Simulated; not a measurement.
**YTl under pressure: fit and missing row**

YTl, Pm-3m, a = 3.736 Å. The structure is a COD entry; whether it is the stable form wasn't checked. The program: PBEsol, PAW, 420 eV, Γ-centred 12×12×12 mesh on 2 atoms, Gaussian smearing 0.10 eV; no spin polarisation. Cell and atoms are relaxed at each pressure, and no other structure is tried, so the rows at high pressure may lie past a change of phase.

| V (Å³/atom) | P (GPa) |
| --- | --- |
| 19.113 | 40.04 |
| 21.360 | 20.00 |
| ? | 9.99 |
| 24.333 | 5.00 |
| 25.292 | 1.99 |
| 26.069 | -0.01 |
| 26.994 | -2.01 |

Question: Take V0 = 26.069 Å³/atom, count pressures from its P0 = -0.01 GPa, fit the third-order Birch–Murnaghan form to the other rows, and predict the missing volume.

Answer: With the Eulerian strain f = ½[(V0/V)^(2/3) − 1] and y = (P − P0)/[3f(1 + 2f)^(5/2)], the form is the line y = B0 + 1.5 B0 (B0′ − 4) f. Rows (f, y): 0.11494, 69.2; 0.07102, 67.4; 0.02351, 63.3; 0.01019, 62.2; -0.01149, 61.5. Means f = 0.04163, y = 64.720; Σ(Δf)² = 0.01038, ΣΔfΔy = 0.6832; the slope is their ratio. y = 61.98 + 65.84 f GPa, so B0 = 62.0 GPa and B0′ = 4 + 2 × (65.84)/(3 × 61.98) = 4.71. P = 9.99 GPa is met at f = 0.04207 (y = 64.75), so V = V0 (1 + 2f)^(−3/2) = 23.094 Å³/atom. The run gave 23.117 Å³/atom, so the fit is 0.023 Å³/atom too low, within twice the rms miss on the fitted rows (0.016 Å³/atom).

Spin–orbit coupling is left out, which can shift energies with elements as heavy as these.

Run times: 7 of the runs behind this (inputs of 2 atoms) needed 10 to 18 s of wall time each (median 14 s), on one thread of Arm Neoverse V1 or Arm Neoverse V2. Among them: PBEsol cell relaxation, 18 s. Launch command: `dft run input.yaml --threads 1 --pin off --max-ram 2560MiB --backend cpu --events-out ev --progress --plain --runs-dir out`. The hosts were shared with other jobs. The program was a development build.
